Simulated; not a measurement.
A run of the program is set up as follows.

The input input.yaml:

```yaml
crystal:
  lattice:
    - [3.115202, 0.0, 0.0]
    - [0.0, 3.115202, 0.0]
    - [0.0, 0.0, 3.115202]
  atoms:
    - { symbol: Rh, position: [0.0, 0.0, 0.0] }
    - { symbol: Ti, position: [0.5, 0.5, 0.5] }
hamiltonian:
  xc: pbe
  pseudopotentials: { kind: paw }
  dispersion: d4
kpoints:
  mp_grid: { grid: [9, 9, 9] }
scf:
  occupations: { method: fermi_dirac, width: 0.05 }
output:
  forces: true
  stress: true
  eigenvalues: true
relax:
  f_tol: 0.01
  max_steps: 40
  cell: { stress_tol: 0.05 }
```

Potentials or basis: built-in PAW.

Run with:

```sh
$ dft run input.yaml --threads 2 --pin off --max-ram 5632MiB --backend cpu --events-out ev --progress --plain --runs-dir out
```

Estimate the band gap on the k mesh.

none (metal or under the smearing width).

Predict the space group after relaxing (to 0.05 Å).

Pm-3m (No. 221).

What does it give for the relaxed volume?

14.66 Å³/atom.

Predict the relaxed cell.

a = 3.083 Å, b = 3.083 Å, c = 3.083 Å, α = 90.00°, β = 90.00°, γ = 90.00°.

The path:
| step | energy change (eV) | largest force (eV/Å) | volume (Å³) |
| --- | --- | --- | --- |
| 1 | 0.0000 | 0.0000 | 30.23 |
| 2 | -0.0031 | 0.0000 | 28.51 |
| 3 | -0.0173 | 0.0000 | 29.36 |
| 4 | -0.0173 | 0.0000 | 29.31 |
| 5 | -0.0170 | 0.0000 | 29.31 |

Caveat: the plane-wave basis is chosen anew once the cell has moved, so the energies of steps on either side of that aren't comparable; pairwise dispersion overbinds metals, which lowers pressure and volume.

Cost: the PBE+D4 cell relaxation behind this (2 atoms in its input) needed 3.4 s of wall time on 2 threads of Intel Xeon Platinum 8488C (Sapphire Rapids), with a peak memory of 0.33 GiB. The host was shared with other jobs. The program was a development build.
